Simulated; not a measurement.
Equilibrium volume of ZrPt by functional

```cif
data_structure
_symmetry_space_group_name_H-M 'Pm-3m'
_symmetry_Int_Tables_number 221
_cell_length_a 3.3601
_cell_length_b 3.3601
_cell_length_c 3.3601
_cell_angle_alpha 90.000
_cell_angle_beta 90.000
_cell_angle_gamma 90.000
_cell_volume 37.94
loop_
_atom_site_label
_atom_site_type_symbol
_atom_site_symmetry_multiplicity
_atom_site_Wyckoff_symbol
_atom_site_fract_x
_atom_site_fract_y
_atom_site_fract_z
_atom_site_occupancy
Zr1 Zr 1 b 0.50000 0.50000 0.50000 1
Pt1 Pt 1 a 0.00000 0.00000 0.00000 1
```

The runs use the primitive cell with vectors (3.360, 0.000, 0.000), (0.000, 3.360, 0.000), (0.000, 0.000, 3.360) Å, to which the k mesh refers.

Structure from Materials Project entry mp-11554 (possibly hypothetical), not relaxed further.

Spin–orbit coupling is left out, though it moves levels of the heavy atoms by tenths of an eV or more.

All-electron LAPW, scalar-relativistic.

Sampling and basis: a Γ-centred 10×10×10 k mesh, Fermi–Dirac smearing of 0.05 eV, basis error target 1 meV/atom, no spin polarisation.

With PBE, a Birch–Murnaghan fit over five volumes gives V0 = 18.88 Å³/atom, B0 = 167.2 GPa and B0′ = 4.39. At the listed cell (18.97 Å³/atom) the functionals give these pressures:

```
functional  P (GPa)
       PBE    -0.81
       LDA   -10.57
    PBEsol    -6.89
    r²SCAN    -2.87
```

**Question.** Taking the stiffness at this cell, B = B0 + B0′P = 163.7 GPa, to hold for all functionals, estimate each one's zero-pressure volume for this shape.

**Answer.** Murnaghan's form from the cell, V0 = V (1 − B0′P/B)^(−1/B0′), gives LDA 17.92, PBEsol 18.25, r²SCAN 18.65 Å³/atom, against 18.88 for PBE; in length, LDA -1.7 %, PBEsol -1.1 %, r²SCAN -0.4 % from PBE. Each functional's own stiffness differs, by 20 to 30 % at times, and the shifts of volume are uncertain by as much.

Run times: 8 timed runs behind this (inputs of 2 atoms) needed 24 to 40 s of wall time each (median 29 s), on one thread of Arm Neoverse V2 (where recorded). Launch command: `dft run input.yaml --threads 1 --pin off --max-ram 2048MiB --backend cpu --events-out ev --progress --plain --runs-dir out`. Some hosts were shared, so the times are rough. The program was a development build.
